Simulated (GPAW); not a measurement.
Runs of GPAW 26.7.0 on Mg. The structure is hexagonal, space group P6/mmm (No. 191). The conventional cell has a = 3.050 Å, b = 3.050 Å, c = 3.045 Å, α = 90.00°, β = 90.00°, γ = 120.00°. Mg (site symmetry 6/mmm) is surrounded by 8 Mg at 3.04 to 3.05 Å. This isn't the form of Mg at room conditions, which is hcp.

```tsv
task	level	potentials or basis	cell	smearing	smearing order	eigensolver	optimizer	fmax	max steps	gap on the mesh (eV)	pressure (GPa)
single point	RPBE	the program's PAW data sets (release 1.2.1) made for this functional, pw	as given	gaussian 0.05 eV	-	-	-	-	-	none	2.1
single point	BLYP+D4	PAW data sets generated in the run's folder for this functional, pw	as given	methfessel-paxton 0.1 eV	1	davidson	-	-	-	none	0.4
relaxation of cell and atoms	BLYP+D4	PAW data sets generated in the run's folder for this functional, pw	relaxed	methfessel-paxton 0.2 eV	1	davidson	LBFGS	0.01 eV/Å	60	none	0.0
single point	PBE	GPAW PAW data sets (gpaw-data 1.2.1), pw	as given	gaussian 0.02 eV	-	-	-	-	-	none	1.1
single point	LDA	the program's PAW data sets (release 1.2.1) made for this functional, pw	as given	gaussian 0.05 eV	-	-	-	-	-	none	(a)
```

Alike in all rows: no spin polarisation; k mesh 10 × 10 × 9; cutoff (eV) 800.

Task: Estimate the missing entries.

Result: (a) -0.6.

Caveats: this smearing can pin the Fermi level at a band edge (some runs); pairwise dispersion overbinds metals, which lowers pressure and volume (some runs); the real-space grid changes only in steps as the cell moves (some runs).

A gap of «none» marks a metal or a gap under the smearing width.

Wall time of the runs: PBE single point, 12 s; RPBE single point, 12 s; LDA single point, 12 s; BLYP+D4 single point, 12 s; BLYP+D4 cell relaxation, 33 s. They ran on one thread of Arm Neoverse V1. This isn't a like-for-like benchmark. The hosts were shared with other jobs.
